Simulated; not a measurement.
# NbRu: hydrostatic pressure series

All numbers below come from DFT PBE, scalar-relativistic, plane waves, PAW. Settings: 420 eV cutoff, 14×14×12 k-mesh, Gaussian smearing of 0.10 eV, no spin polarisation.

Reference structure (relaxed):

```xyz
2
Lattice="3.0591 0.0000 0.0000 0.0000 3.0591 0.0000 0.0000 0.0000 3.4167" Properties=species:S:1:pos:R:3 pbc="T T T"
Nb    0.0000    0.0000    0.0000
Ru    1.5296    1.5296    1.7083
```

Cell and atoms are relaxed at each pressure within the symmetry of the start, at zero temperature, so transitions that lower the symmetry aren't seen. The k-mesh given is that at zero pressure and may differ at others. a, b and c are the lengths of the cell vectors above.

| P (GPa) | V (Å³/atom) | V/V0 | a (Å) | b (Å) | c (Å) |
| --- | --- | --- | --- | --- | --- |
| -3 | 16.20 | 1.013 | 3.072 | 3.072 | 3.433 |
| 0 | 15.99 | 1.000 | 3.059 | 3.059 | 3.417 |
| 3 | 15.79 | 0.988 | 3.046 | 3.046 | 3.403 |
| 8 | 15.49 | 0.969 | 3.026 | 3.026 | 3.382 |
| 15 | 15.11 | 0.945 | 3.001 | 3.001 | 3.355 |
| 30 | 14.42 | 0.902 | 2.952 | 2.952 | 3.310 |
| 60 | 13.39 | 0.838 | 2.875 | 2.875 | 3.241 |

What bulk modulus and pressure derivative fit these points?

A third-order Birch–Murnaghan fit gives B0 = 236 GPa and B0' = 4.1.

Which cell vector or vectors give way most up to 60 GPa?

a and b: the changes are a -6.0 %, b -6.0 %, c -5.2 %.

Time and hardware: 7 of the runs behind this (inputs of 2 atoms) needed 5.2 to 38 s of wall time each (median 32 s), on one thread of AMD EPYC 9R45 (Zen 5), where recorded. Of these: PBE cell relaxation, 5.2 s. Some hosts were shared, so the times are rough. The program was a development build.
